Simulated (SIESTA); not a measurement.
Crystal: Al2O3.

```
CELL_PARAMETERS angstrom
1.50084 0.86651 5.76671
-1.50084 0.86651 5.76671
0.00000 -1.73302 5.76671
ATOMIC_POSITIONS crystal
Al 0.30674 0.30674 0.30674
Al 0.80706 0.80706 0.80706
O 0.19349 0.19349 0.19349
O 0.41788 0.41788 0.41788
O 0.97183 0.97183 0.97183
```

Measurements of this composition are mostly on another form, of space group No. 167.

Base run:

```yaml
Program: SIESTA 5.4.2
Functional: LDA
Potentials_or_basis: PseudoDojo 0.4 standard (LDA files)
Basis: DZP (energy shift 0.003 Ry)
Grid_cutoff: 800 Ry
Energy_shift: 0.003 Ry
k_mesh: 10 × 10 × 10
Occupations: fermi-dirac, width 0.05 eV
Spin: no spin polarisation
```

Its results: band gap on the k mesh 4.33 eV, direct; pressure -2.8 GPa; largest force 0.107 eV/Å.

Task: The run is repeated on the same cell with these changes: functional from LDA to PBEsol; potentials or basis from PseudoDojo 0.4 standard (LDA files) to PseudoDojo 0.4 standard (PBEsol files). What comes out?

Result: Band gap on the k mesh 4.25 eV, direct; pressure 4.2 GPa; largest force 0.178 eV/Å.

Caveats: the basis of atomic orbitals isn't converged, which shifts pressures, moduli and gaps.
